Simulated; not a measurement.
**Two states of CrF3**

```
CELL_PARAMETERS angstrom
2.43365 1.40507 4.37064
-2.43365 1.40507 4.37064
0.00000 -2.81013 4.37064
ATOMIC_POSITIONS crystal
Cr 0.00000 0.00000 0.00000
Cr 0.50000 0.50000 0.50000
F 0.87710 0.62290 0.25000
F 0.25000 0.87710 0.62290
F 0.62290 0.25000 0.87710
F 0.12290 0.37710 0.75000
F 0.75000 0.12290 0.37710
F 0.37710 0.75000 0.12290
```

Method: r2SCAN; PAW, plane waves to 500 eV, 5×5×5 Γ-centred mesh, cold occupations (width 0.1278 eV), atoms fixed.

State A: Cr1 up, Cr2 up (collinear spin). State B: Cr1 up, Cr2 down (collinear spin).

Task: Compare the two self-consistent states.

Result: State B is lower by 4.6 meV an atom at zero smearing.

| state | free energy (meV/atom) | largest moment in a small sphere (μB) | net moment (μB/cell) | gap on mesh (eV) | pressure (GPa) | largest force (eV/Å) |
| --- | --- | --- | --- | --- | --- | --- |
| A | 4.6 | 2.38 | 6.00 | 2.40 | 6.4 | 0.30 |
| B | 0.0 | 2.34 | 0.00 | 3.06 | 5.8 | 0.24 |

Origin: a database entry at a rescaled volume. Caveats: an odd or shifted mesh can miss the band edges, so this level's true gap may be smaller.

Timing: of two timed runs behind this (inputs of 8 atoms), the shorter took 88 s of wall time and the longer 1.8 min, on one thread (processor not recorded). The program was a development build.
